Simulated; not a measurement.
Clean, relaxed (110) surface of InP, space group Fm-3m (No. 225) (top face towards +c; atoms held fixed, by place in the list: 1, 2, 3, 4):

```yaml
crystal:
  lattice:
    - [3.86019, 0.00000, 0.00000]
    - [0.00000, 5.45913, 0.00000]
    - [0.00000, 0.00000, 22.79029]
  atoms:
    - { symbol: In, position: [0.50000, 0.50000, 0.37297] }
    - { symbol: P, position: [0.50000, 0.00000, 0.37297] }
    - { symbol: In, position: [0.00000, 0.00000, 0.45766] }
    - { symbol: P, position: [0.00000, 0.50000, 0.45766] }
    - { symbol: In, position: [0.50000, 0.50000, 0.55065] }
    - { symbol: P, position: [0.50000, 0.00000, 0.54471] }
    - { symbol: In, position: [0.00000, 0.00000, 0.62309] }
    - { symbol: P, position: [0.00000, 0.50000, 0.62850] }
```

Method: DFT PBEsol, scalar-relativistic, plane waves, PAW. Plane waves to 420 eV, a k mesh through Γ of 8×6×1 on the computed 8-atom cell and Gaussian smearing (0.10 eV); no spin polarisation. The cell repeats along c with a dipole correction in the vacuum.

Ag (atom) is put at the bridge (P-In) at (0.00, 0.25) site, one adsorbate per 21.1 Å², and relaxed. E_ads counts from the clean slab and the free adsorbate (spin-polarised where it has unpaired electrons); negative means bound. Heights count from the highest slab atom after relaxation. Bonded neighbours lie within 1.25 times the sum of covalent radii (1.35 for H) and, on that scale, within 12 % of the closest. With the adsorbate the cell is lengthened along c to keep the vacuum.

Problem. How strongly does it bind, and where does its anchoring atom end?

Solution. -2.00 eV; at (0.00, 0.29), 2 bonded neighbours (In and P).

Problem. How high does its anchoring atom sit over the highest slab atom, and what is the shortest contact with the surface?

Solution. 2.03 Å; Ag–P 2.38 Å.

Problem. The clean face has a work function of 4.69 eV. How does the adsorbate change it?

Solution. By -1.21 eV.

Each end is the local minimum or symmetric point that its start leads to. The slab is only 5.8 Å thick, so the energies aren't converged with thickness.

For at least one of the starts the bottom face's work function also shifts by over 0.1 eV: the slab is too thin to screen the adsorbate, so the work functions aren't converged with thickness.

The adsorbed runs have no spin polarisation, so weakly bound open-shell ends lie too high.

The reference crystal is the rock-salt form of InP, which isn't its usual structure.

Wall-clock times, where recorded: PBEsol cell relaxation (2 atoms), 14 s on 2 threads; PBEsol single point, 39 s on one thread; PBEsol relaxation (4 runs, 8 to 9 atoms), 57 s to 1.7 min each on 2 to 4 threads. They ran on various Arm Neoverse and Intel Xeon processors (where recorded). Launch command of the longest: `dft run input.yaml --threads 2 --pin off --max-ram 5120MiB --backend cpu --events-out ev --progress --plain --runs-dir out`. The times give a sense of scale, and aren't a controlled comparison. Some hosts were shared with other jobs. The program was a development build.
